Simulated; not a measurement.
**ScF₃: strain energy, fitted**

ScF₃, Pm-3m, a = 3.973 Å. The structure is a COD entry; whether it is the stable form wasn't checked. The program: LDA, PAW, 420 eV, Γ-centred 6×6×6 mesh on 4 atoms, Gaussian smearing 0.02 eV; no spin polarisation. Series: biaxial strain in the a-b plane, c and atoms relaxed; x is the strain in per cent. y is the free energy over the unstrained cell, V0 = 15.678 Å³/atom.

| x (%) | y (meV/atom) |
| --- | --- |
| -3.0 | 29.02 |
| -2.0 | 12.52 |
| -1.0 | 3.00 |
| 0.0 | 0.00 |
| 1.0 | ? |
| 2.0 | 10.92 |
| 3.0 | 23.77 |

Q: Fit y = c2 x² + c3 x³ to the other rows, turn c2 into a modulus, and predict the missing energy.

A: Least squares on the rows shown. y = 2.9322 x² − 0.097428 x³. In eV per unit strain² c2 is 29.32; M is the biaxial modulus (E = M V0 ε²): 29.32 × 160.2 / (15.678) = 300 GPa. At x = 1.0 the fit asked for gives 2.83 meV/atom. The run gave 2.80 meV/atom, so the fit is 0.03 meV/atom too high, within twice the rms miss on the fitted rows (0.02 meV/atom).

Run times: 14 of the runs behind this (inputs of 4 atoms) took 1.7 to 35 s of wall time each (median 9.7 s), on one thread of Intel Xeon at 2.7 GHz. The hosts were shared with other jobs. The program was a development build.
